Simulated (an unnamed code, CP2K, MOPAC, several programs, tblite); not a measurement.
Many methods on one cell: Ba2ZrS4 (I4/mmm)

Ba2ZrS4 (I4/mmm) from a database of computed structures, relaxed with r2SCAN in the unnamed code, was computed with several methods. The symmetry is I4/mmm (No. 139, tetragonal); conventional cell a = 4.982 Å, c = 15.820 Å, 28.05 Å³ an atom. Ba has 9 S at 3.09–3.54 Å; Zr has 6 S at 2.49–2.58 Å; S has 2 Zr at 2.49 Å and 4 Ba at 3.35 Å; S has 1 Zr at 2.58 Å and 5 Ba at 3.09–3.54 Å. Calculated for a static, non-magnetic cell.

```
Ba Zr S
1.0
    -2.49121    2.49121    7.91017
     2.49121   -2.49121    7.91017
     2.49121    2.49121   -7.91017
Ba Zr S
2 1 4
Direct
  0.64180 0.64180 0.00000
  0.35820 0.35820 0.00000
  0.00000 0.00000 0.00000
  0.50000 0.00000 0.50000
  0.00000 0.50000 0.50000
  0.83683 0.83683 0.00000
  0.16317 0.16317 0.00000
```

Gaps and times are for a single point on this cell; volume and bulk modulus come from each method's own relaxation or energy curve at fixed shape, which is too stiff where a cell has free coordinates or axes. Times are rough, from shared hosts (Intel Xeon Platinum 8259CL CPU @ 2.50GHz), and each method has its own mesh and cell size. A dagger marks a closed or tiny gap in a crystal that DFT finds insulating: a failure of the method or a wrong SCF state. A double dagger marks a value from a curve with shape and coordinates held. PM7 (MOPAC), GFN2-xTB (tblite) treat a cluster of cells at its zone centre, which samples few k points: where these miss a band edge, the gap comes out too large for that reason alone. Gaps from k meshes are read at a limited set of points (mesh, symmetry points, PBE's band edges), so each method's own least gap may be somewhat smaller. xTB and the PM methods were fitted mostly to molecules, and can miss a solid's gap by electronvolts. Minimal bases can be far off for gaps. d marks a direct gap, i an indirect one (no mark: not told apart), a dash a value that wasn't computed or didn't pass its checks.

| method | kind | gap (eV) | own volume (Å³/atom) | bulk modulus (GPa) | atoms computed | processor time |
| --- | --- | --- | --- | --- | --- | --- |
| light PBE (260 eV and a coarse mesh) | light plane-wave | 0.61 i | 28.25‡ | 60‡ | 7 | 6.8 s |
| GFN2-xTB (tblite) | tight binding | 0.00† | – | – | 56 | – |
| PBE | semilocal | 0.62 i | 28.15 | 60‡ | 7 | 44 s |
| PM7 (MOPAC) | semi-empirical | 3.38 | – | – | 56 | – |
| r2SCAN | semilocal | 0.92 i | 28.05 | 65‡ | 7 | 70 s |
| PBE/SZV (CP2K) | small basis | 0.44 d | 28.51‡ | 62‡ | 7 | – |
| PBE/DZVP (CP2K) | small basis | 0.57 i | – | – | 7 | – |

Against r2SCAN (0.92 eV) and with closed or daggered gaps left aside, the nearest gap at the points sampled is that of PBE (-0.30 eV) and the farthest that of PM7 (MOPAC) (+2.46 eV). r2SCAN is only a yardstick of convenience: semilocal gaps usually lie below measured ones, which GLLB-SC and hybrids aim to mend.

Volumes against r2SCAN's: PBE +0.3 %.

Runs without a result: GFN1-xTB (DFTB+) (single point), GFN1-xTB (tblite) (single point), GLLB-SC (GPAW) (single point), PM6 (MOPAC) (single point).

Spin-orbit coupling is left out.
